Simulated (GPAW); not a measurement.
Write an ASE script for GPAW 26.7.0 that does the following.

* Task: relaxation of cell and atoms
* Functional: PBE
* Dispersion: D3(BJ)
* Potentials or basis: GPAW PAW data sets (gpaw-data 1.2.1)
* Cutoff: 600 eV
* Basis: pw
* k mesh: 8 × 8 × 4
* Occupations: fermi-dirac, width 0.05 eV
* Spin: no spin polarisation
* Maxiter: 150
* Optimizer: FIRE
* Fmax: 0.02 eV/Å
* Max steps: 60
* Convergence: density=1e-05 forces=0.0001

The structure of GaP lies in POSCAR:

```
GaP
1.0
    3.8417188846      0.0000000000      0.0000000000
   -1.9208594423      3.3270261483      0.0000000000
    0.0000000000      0.0000000000      6.3329327300
Ga P
2 2
Direct
    0.3333333333      0.6666666667      0.0000544900
    0.6666666667      0.3333333333      0.5000544900
    0.3333333333      0.6666666667      0.3739455100
    0.6666666667      0.3333333333      0.8739455100
```

Measurements of this composition are mostly on another form, of space group No. 216.

One way to write it, as run:

run.py

```python
from ase.calculators.mixing import SumCalculator
from ase.filters import FrechetCellFilter
from ase.io import read, write
from ase.optimize import FIRE
from dftd3.ase import DFTD3
from gpaw import GPAW, PW

atoms = read('POSCAR')

calc = GPAW(mode=PW(600),
            xc='PBE',
            kpts={'size': (8, 8, 4), 'gamma': True},
            occupations={'name': 'fermi-dirac', 'width': 0.05},
            nbands=18,
            convergence={'density': 1e-05, 'forces': 0.0001},
            maxiter=150,
            txt='gpaw.txt')
atoms.calc = SumCalculator([calc, DFTD3(method='pbe', damping='d3bj')])
opt = FIRE(FrechetCellFilter(atoms), trajectory='relax.traj', logfile='-')
done = opt.run(fmax=0.02, steps=60)
calc.write('gs.gpw')
write('result.traj', atoms)
print('Converged:', done)
print('Cell:', atoms.cell.cellpar().round(4))
print('Volume:', round(atoms.get_volume(), 4))
print(atoms.get_scaled_positions().round(5))
```

Potentials or basis: GPAW PAW data sets (gpaw-data 1.2.1), pw.

Launch:

```sh
$ OMP_NUM_THREADS=1 python run.py
```

It gave:

| Item | Value |
| --- | --- |
| Relaxed volume | 20.67 Å³/atom |
| Relaxed cell | a = 3.869 Å, b = 3.869 Å, c = 6.378 Å, α = 90.00°, β = 90.00°, γ = 120.00° |
| Space group after relaxing (to 0.05 Å) | P6_3mc (No. 186) |
| Energy gained by relaxing | 2.4 meV/atom |
| Ionic steps | 6 |
| Pressure after relaxing | -0.1 GPa |
| Largest force after relaxing | 0.011 eV/Å |
| Band gap on the k mesh | 1.36 eV, direct |
| Dispersion energy per atom | -0.308 eV |

Caveat: the data sets keep Ga 3d, Li 1s and Be 1s frozen, and some such compounds lay over 1.5 % in volume off other programs; the real-space grid changes only in steps as the cell moves.

It took 2.1 min on 1 thread of Arm Neoverse V2, with other jobs on the host, peak memory 0.28 GiB.
